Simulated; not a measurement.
## FeP₂ at several levels of theory

One geometry, relaxed with PBE, and single points on it; plane waves with PAW potentials, scalar-relativistic unless the row names spin-orbit coupling. Collinear spin, which adds to the cost, in r2SCAN (no moment survived); no spin polarisation in PBE, PBEsol. Meshes are on the primitive cell of 6 atoms. Gaps are the least over mesh and band path; pressure is positive in compression. Smearing is Gaussian, 0.02 eV.

```xyz
6
Lattice="4.9594 0.0000 0.0000 0.0000 5.6429 0.0000 0.0000 0.0000 2.7229" Properties=species:S:1:pos:R:3 pbc="T T T"
Fe    2.4797    2.8214    1.3614
Fe    0.0000    0.0000    0.0000
P     1.6326    4.8964    1.3614
P     3.3267    0.7465    1.3614
P     0.8470    2.0750    0.0000
P     4.1123    3.5679    0.0000
```

| level | cutoff (eV) | k mesh | gap (eV) | pressure (GPa) | rough cost with bands (core-min) |
| --- | --- | --- | --- | --- | --- |
| PBE | 420 | 8×6×14 | 0.43 | 0.0 | 1.5 |

Problem. What do r2SCAN, PBEsol give on the same cell?

Solution.
```csv
level,cutoff (eV),k mesh,gap (eV),pressure (GPa),rough cost with bands (core-min)
r2SCAN,500,8×6×14,0.69,-2.2,5
PBEsol,420,8×6×14,0.38,-6.2,1.5
```

Only parallel moments were tried here.

Hardware for the timed runs behind this: one thread of Intel Xeon 6975P-C (Granite Rapids). The hosts were shared with other jobs. The program was a development build.
